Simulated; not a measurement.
## Computed properties of RbH₂N (P2_1/m)

All numbers come from a plane-wave code. The values are computed, non-magnetic, and not measurements.

RbH₂N (P2_1/m) from a database of computed structures, relaxed with r2SCAN. The symmetry is P2_1/m (No. 11, monoclinic); conventional cell a = 4.823 Å, b = 3.955 Å, c = 6.419 Å, β = 97.9°, 15.16 Å³ an atom. Rb has 6 H at 2.89–3.02 Å and 6 N at 2.95–3.50 Å; H has 1 N at 1.02 Å and 3 Rb at 2.89–3.02 Å; N has 2 H at 1.02 Å and 6 Rb at 2.95–3.50 Å.

```xyz
8
Lattice="4.8233 0.0000 0.0422 0.0000 3.9549 0.0000 -0.9350 0.0000 6.3505" Properties=species:S:1:pos:R:3 pbc="T T T"
Rb    0.7299    0.9887    1.9334
Rb    3.1584    2.9661    4.4593
H     0.7544    1.7776    5.5275
H     3.1339    3.7550    0.8652
H     3.1339    2.1773    0.8652
H     0.7544    0.1998    5.5275
N     0.6391    0.9887    4.8845
N     3.2491    2.9661    1.5082
```

Gaps on the r2SCAN cell, each the least over its mesh and the special points:
```tsv
level	k mesh	gap (eV)	kind	edges	least direct gap (eV)	rough cost
PBE	6×6×4	2.06	indirect	B → Γ	2.11	17 core-seconds
PBE+SOC	6×6×4	2.06	indirect	B → Γ	2.11	90 core-seconds
r2SCAN	6×6×4	2.53	indirect	B → Γ	2.59	30 core-seconds
```
PBE: smearing of 0.02 eV; the others have fixed occupations.
Wave cutoffs: 420 eV, 500 eV (r2SCAN). Run but not listed, since they were read on a mesh alone, on too coarse a mesh, or into states of the vacuum: HSE06, PBE0.
Costs come from shared machines and give only the order; PBE's includes the band path. The runs had 4 threads of Arm Neoverse V1, on a shared host.

The r2SCAN gap is indirect, 2.53 eV (B to Γ), below the direct gap of 2.59 eV at Γ. Spin-orbit coupling changes the PBE gap by 0.000 eV, to 2.06 eV.

For gaps to 0.1 eV, spin-orbit coupling (up to 0.000 eV on PBE's least or direct gap) can be left out. All these functionals give a gap of the same kind, indirect.

r2SCAN (ground state on 4×6×4): The electronic dielectric tensor ε∞ is a tensor with principal values 2.37, 2.53, 2.84. Born charges, averaged over directions: Rb +1.13, H +0.03, N -1.20 e.

Only the levels marked +SOC include spin-orbit coupling.
